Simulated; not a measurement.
# Two states of NiPbF6

```
Pb Ni F
1.0
     2.62979    1.51831    4.71109
    -2.62979    1.51831    4.71109
     0.00000   -3.03662    4.71109
Pb Ni F
1 1 6
Direct
  0.50000 0.50000 0.50000
  0.00000 0.00000 0.00000
  0.23900 0.61900 0.90200
  0.90200 0.23900 0.61900
  0.61900 0.90200 0.23900
  0.76100 0.38100 0.09800
  0.09800 0.76100 0.38100
  0.38100 0.09800 0.76100
```

The numbers come from plane-wave PAW DFT: r2SCAN, 500 eV, 4×4×4 Γ-centred k points, fermi-dirac occupations (width 0.1 eV). Nothing was relaxed.

State A: no moments (no spin polarisation). State B: Ni2 up (collinear spin).

**Question.** Compare the two self-consistent states.

**Answer.** State B is lower by 194.9 meV an atom at zero smearing; in free energy at this smearing B lies -185.7 meV an atom from A.

| state | free energy (meV/atom) | largest moment in a small sphere (μB) | net moment (μB/cell) | gap on mesh (eV) | pressure (GPa) | largest force (eV/Å) |
| --- | --- | --- | --- | --- | --- | --- |
| A | 185.7 | 0.00 | 0.00 | metal | -4.2 | 0.82 |
| B | 0.0 | 1.71 | 2.01 | 0.70 | -4.5 | 0.45 |

Origin: a database entry at a rescaled volume. Caveats: no spin-orbit coupling, which can shift this gap by tenths of an eV; gaps of Fe, Co and Ni magnets come out low on these datasets; the Fermi level lies in a narrow band between gaps, which spin or distortion may split; the k mesh is coarse if the cell is a metal.

Cost: of two timed runs behind this (inputs of 8 atoms), the shorter needed 64 s of wall time and the longer 1.7 min, on one thread (processor not recorded). The program was a development build.
